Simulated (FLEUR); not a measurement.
Runs of FLEUR MaX-R8.1 (later development tree) on ScF3. The structure is cubic, space group Pm-3m (No. 221). The conventional cell has a = 4.012 Å, b = 4.012 Å, c = 4.012 Å, α = 90.00°, β = 90.00°, γ = 90.00°. Sc (site symmetry m-3m) is surrounded by 6 F at 2.01 Å. F (site symmetry 4/mmm) is surrounded by 2 Sc at 2.01 Å. 

```csv
task,level,k mesh,gmax,muffin-tin radii,lmax,max iterations,mixing factor,kmax,mesh quality,gap on the mesh (eV),V0 of scaled cells (Å³/atom),B0 (GPa)
band structure,LDA,7 × 7 × 7,14.3 1/bohr,"Sc 1.99, F 1.52 bohr","Sc 8, F 8",60,0.05,4.61 1/bohr,not flagged,(b),-,-
equation of state,PBEsol,7 × 7 × 7,14.7 1/bohr,"Sc 1.93, F 1.48 bohr","Sc 8, F 8",-,-,4.73 1/bohr,not flagged,-,16.24,96
equation of state,LDA,7 × 7 × 7,14.7 1/bohr,"Sc 1.93, F 1.48 bohr","Sc 8, F 8",-,-,4.73 1/bohr,not flagged,-,(a),103
single point,HSE06,3 × 3 × 3,14.3 1/bohr,"Sc 1.99, F 1.52 bohr","Sc 8, F 8",30,0.05,4.61 1/bohr,coarse,(c),-,-
band structure,PBEsol,7 × 7 × 7,14.3 1/bohr,"Sc 1.99, F 1.52 bohr","Sc 8, F 8",60,0.05,4.61 1/bohr,not flagged,6.31,-,-
single point,PBE0,3 × 3 × 3,13.9 1/bohr,"Sc 1.99, F 1.52 bohr","Sc 8, F 6",30,0.05,4.47 1/bohr,coarse,9.83,-,-
```

Alike in all rows: potentials or basis all-electron, FLAPW; no spin polarisation; cell as given; smearing fermi-dirac 0.05 eV.

Question: Fill in the values left out.

Answer: (a) 15.66; (b) 6.23; (c) 9.02.

Caveats: some runs use coarse meshes; the plane-wave cutoff is short for the semicore states, which can make moduli rough (some runs); core states are solved in the semilocal potential (some runs); an odd mesh through Γ misses points on the zone boundary, where band edges often lie (some runs).

Not every run made on this cell is shown here.

Wall-clock times with 4 atoms in the input, where recorded: PBEsol band structure, 61 s on one thread; LDA band structure, 2 min on one thread; HSE06 single point, 6 min on 2 threads; PBE0 single point, 7.6 min on 2 threads. They ran on various Arm Neoverse and Intel Xeon processors. Launch command of the longest: `inpgen -f crystal.txt -profile fastHighL; fleur -warn_only`. The times give a sense of scale, and aren't a controlled comparison. The hosts were shared with other jobs.
